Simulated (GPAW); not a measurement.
Write an ASE script for GPAW 26.7.0 that does the following.

```
Task                : single point
Functional          : PBEsol
Potentials or basis : PAW data sets generated in the run's folder for this functional
Cutoff              : 600 eV
Basis               : pw
k mesh              : 7 × 7 × 7
Occupations         : fermi-dirac, width 0.05 eV
Spin                : no spin polarisation
Maxiter             : 150
```

Crystal: Sn2Ir.

```
Ir Sn
1.0
     0.00000    3.16900    3.16900
     3.16900    0.00000    3.16900
     3.16900    3.16900    0.00000
Ir Sn
1 2
Direct
  0.00000 0.00000 0.00000
  0.75000 0.75000 0.75000
  0.25000 0.25000 0.25000
```

The input as run:

run.py

```python
from ase import Atoms
from ase.dft.bandgap import bandgap
from ase.io import write
from ase.units import Bohr, GPa
from gpaw import GPAW, PW, setup_paths
from gpaw.elf import elf_from_dft_calculation

setup_paths.insert(0, '.')

atoms = Atoms(['Ir', 'Sn', 'Sn'],
              cell=[[0.0, 3.169, 3.169],
                    [3.169, 0.0, 3.169],
                    [3.169, 3.169, 0.0]],
              scaled_positions=[[0.0, 0.0, 0.0],
                                [0.75, 0.75, 0.75],
                                [0.25, 0.25, 0.25]],
              pbc=True)

calc = GPAW(mode=PW(600),
            xc='PBEsol',
            kpts={'size': (7, 7, 7), 'gamma': True},
            occupations={'name': 'fermi-dirac', 'width': 0.05},
            nbands=36,
            convergence={'density': 1e-05, 'energy': 1e-05},
            maxiter=150,
            txt='gpaw.txt')
atoms.calc = calc
energy = atoms.get_potential_energy()
forces = atoms.get_forces()
stress = atoms.get_stress()
calc.write('gs.gpw')
write('result.traj', atoms)
print(f'Energy: {energy:.6f} eV')
print('Forces (eV/A):')
print(forces.round(4))
print('Stress (GPa):', (stress / GPa).round(3))
print('Fermi level:', round(calc.get_fermi_level(), 4), 'eV')
print(f'Gap: {bandgap(calc)[0]:.4f} eV, direct: {bandgap(calc, direct=True)[0]:.4f} eV')

# fields on the real-space grid
write('density.cube', atoms, data=calc.get_pseudo_density() * Bohr**3)
write('potential.cube', atoms, data=calc.get_electrostatic_potential())
write('elf.cube', atoms, data=elf_from_dft_calculation(calc).data)
```

Potentials or basis: PAW data sets generated in the run's folder for this functional, pw.

Command:

```console
$ gpaw-setup -f PBEsol Ir Sn
$ OMP_NUM_THREADS=1 python run.py
```

Results of the run:

```yaml
Pressure: -0.4 GPa
Band_gap_on_the_k_mesh: none (metal or under the smearing width)
```

Wall time 37 s on 1 thread of Arm Neoverse V2 (shared host), peak memory 0.2 GiB.
